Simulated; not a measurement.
KTaF₆: do the settings matter for the field gradients?

Cell: a computed structure from the Materials Project (it need not be an observed phase), taken as it stands.

Space group P-4c2 (No. 116); a = 5.2320, c = 9.6523 Å.

| site | Wyckoff | site symmetry | x | y | z |
| --- | --- | --- | --- | --- | --- |
| K | 2c | -4.. | 0.0000 | 0.0000 | 0.0000 |
| Ta | 2b | 2.22 | 0.5000 | 0.5000 | 0.2500 |
| F5 | 4e | ..2 | 0.2405 | 0.2405 | 0.2500 |
| F9 | 8j | 1 | 0.3154 | 0.6823 | 0.1109 |

One atom of each set is listed.

Reference run. The numbers come from a DFT calculation (PBE, plane waves and PAW, scalar-relativistic, 420 eV cutoff, Γ-centred 4×4×2 k-points, Fermi–Dirac smearing 0.02 eV).

(1) The input is changed as follows: `hamiltonian.hubbard`: not typed → {sites: [{species: Ta, l: d, u_eff: 4.0}], double_counting: amf}; `scf.occupations.method`: fermi_dirac → cold; `scf.occupations.width`: 0.02 → 0.005. What happens to V_zz (10²¹ V/m²) and η?

Results:

(1) 

| site | V_zz reference | η reference | V_zz changed | η changed |
| --- | --- | --- | --- | --- |
| K | 0.65 | 0.00 | 0.64 | 0.00 |
| Ta | -3.59 | 0.73 | -3.64 | 0.71 |
| F5 | 4.05 | 0.29 | 4.29 | 0.27 |
| F9 | 4.32 | 0.13 | 4.55 | 0.12 |

The largest change of V_zz is on F5, from 4.05 to 4.29. In per cent, |V_zz| changes by -1 on K, +1 on Ta, +5 to +6 on F (all sites that start above 0.5). SCF iterations: 7 and 10.

On the reference run: Without spin–orbit coupling the gradients at and beside Ta can be off by some per cent, at some sites by more. With these PAW files V_zz is typically within 2 to 3 % of all-electron values, but misses above 10 % occur on Ta.

Of two timed runs behind this (inputs of 16 atoms), the shorter took 24 s of wall time and the longer 32 s, on one thread of Arm Neoverse V2. Launch command: `dft run input.yaml --threads 1 --pin off --max-ram 2560MiB --backend cpu --events-out ev --progress --plain --runs-dir out`. The hosts were shared, and the program was a development build.
